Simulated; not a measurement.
Carriers in ZnO (P6_3mc)

```xyz
4
Lattice="3.2352 0.0000 0.0000 -1.6176 2.8018 0.0000 0.0000 0.0000 5.2114" Properties=species:S:1:pos:R:3 pbc="T T T"
Zn    0.0000    1.8678    2.6041
Zn    1.6176    0.9339   -0.0016
O     1.6176    0.9339    1.9768
O     0.0000    1.8678    4.5825
```

Unless marked otherwise, the numbers come from r²SCAN, all-electron LAPW, scalar-relativistic. k mesh 8×8×4, fixed occupations, basis error target 1 meV/atom. The cell was relaxed by PAW under this functional.

Extrema are searched on a 12×12×6 mesh and refined by Newton steps; masses come from band slopes 0.005 Å⁻¹ away, 1/m* = (1/ħ²) d²E/dk², negative for holes (the finite step makes the lightest masses up to about 3 % heavy). k is in units of the reciprocal vectors.

(1) Where are the band edges, and is the gap direct?

(2) What are the electron masses at the edge?

(3) Several bands lie at or near the hole edge, or its surface isn't an ellipsoid. What are the masses by direction?

(4) Along the Cartesian direction y the conduction slope is 0.1989 eV·Å one step out. What is it four steps out, and what does that say?

(5) What gap does PAW give in the same cell?

(6) Cells strained by ±0.5 % (all lengths, zz alone, equal engineering shears γ in yz, zx, xy; ions relaxed) give deformation potentials. How do the edge levels move, in eV per unit strain against the centre of the top valence set?

Answers

(1) The valence maximum lies at Gamma (0.000, 0.000, 0.000) and the conduction minimum at Gamma (0.000, 0.000, 0.000), so the generalised Kohn-Sham gap of 1.259 eV is direct.

(2) The principal masses are 0.19, 0.192, 0.192 mₑ. One valley has a density-of-states mass (m₁m₂m₃)^(1/3) = 0.191; the direction-averaged conductivity mass 3/Σ(1/mᵢ) is 0.191 mₑ.

(3) 

```
direction  branch from the edge  its level at the point (eV from the edge)   m*/mₑ
        x                     1                                      0.000   -2.55
        x                     2                                      0.000   -0.22
        x                     3                                     -0.094   -2.72
        y                     1                                      0.000   -2.55
        y                     2                                      0.000   -0.22
        y                     3                                     -0.094   -2.72
        z                     1                                      0.000   -2.84
        z                     2                                      0.000   -2.84
        z                     3                                     -0.094  -0.215
      x+y                     1                                      0.000   -2.55
      x+y                     2                                      0.000   -0.22
      x+y                     3                                     -0.094   -2.72
      x+z                     1                                      0.000   -2.69
      x+z                     2                                      0.000   -0.41
      x+z                     3                                     -0.094  -0.397
      y+z                     1                                      0.000   -2.69
      y+z                     2                                      0.000   -0.41
      y+z                     3                                     -0.094  -0.397
    x+y+z                     1                                      0.000   -2.64
    x+y+z                     2                                      0.000  -0.319
    x+y+z                     3                                     -0.094  -0.555
```

(4) 0.7874 eV·Å, 3.959 times the first; a parabola would give 4, so the band is nearly parabolic here.

(5) 1.237 eV, -22 meV from the LAPW value.

(6) 

```tsv
point	k	side	bands	level (eV)	d/dlnV	d/dε_zz	d/dγ	split/ε_zz	split/γ
Gamma	0.00 0.00 0.00	valence	2	0.000	0.00	0.00	0.00*	0.00	2.34
Gamma	0.00 0.00 0.00	conduction	1	1.259	-1.53	-2.76	-0.01*	–	–
A	0.00 0.00 -0.50	conduction	2	3.959	-2.53	-4.20	-0.01	0.00	0.07
M	-0.50 0.00 0.00	valence	1	-0.864	1.35	3.04	1.84	–	–
M	-0.50 0.00 0.00	conduction	1	6.459	-4.50	-4.23	2.22	–	–
M	-0.50 0.50 0.00	valence	1	-0.864	1.35	3.04	-1.83	–	–
M	-0.50 0.50 0.00	conduction	1	6.459	-4.50	-4.23	-2.23	–	–
M	0.00 -0.50 0.00	valence	1	-0.864	1.35	3.04	0.00	–	–
M	0.00 -0.50 0.00	conduction	1	6.459	-4.50	-4.23	0.00	–	–
L	-0.50 0.00 -0.50	conduction	2	6.288	-1.80	-4.07	0.23	0.00	3.82
L	-0.50 0.50 -0.50	conduction	2	6.288	-1.80	-4.07	-0.25	0.00	1.02
L	0.00 -0.50 -0.50	conduction	2	6.288	-1.80	-4.07	-0.01	0.00	2.80
```

Sets with another level within 0.15 eV are left out, since it mixes in under strain; the reference set stays in any case. Entries marked * vanish by symmetry to first order; what they show is the residue of the finite step. These cells use a basis error target of 0.5 meV/atom.

Caveats: semilocal gaps are low, and what follows the gap (onsets, screening, light masses) shifts with it; without spin-orbit coupling, bands that meet at the valence top are not the light and heavy holes of experiment; the frozen-core PAW files of the compared runs were fitted under PBE, their cores solved anew for this functional.

Time and hardware: 10 timed runs behind this (inputs of 4 atoms) took 6.2 s to 6.8 min of wall time each (median 75 s), on 2 threads of Arm Neoverse V2. Among them: r2SCAN band structure, 83 s. Launch command: `dft run input.yaml --threads 2 --pin off --max-ram 6144MiB --backend cpu --events-out ev --progress --plain --runs-dir out`. The hosts were shared, so the times are rough. The program was a development build.
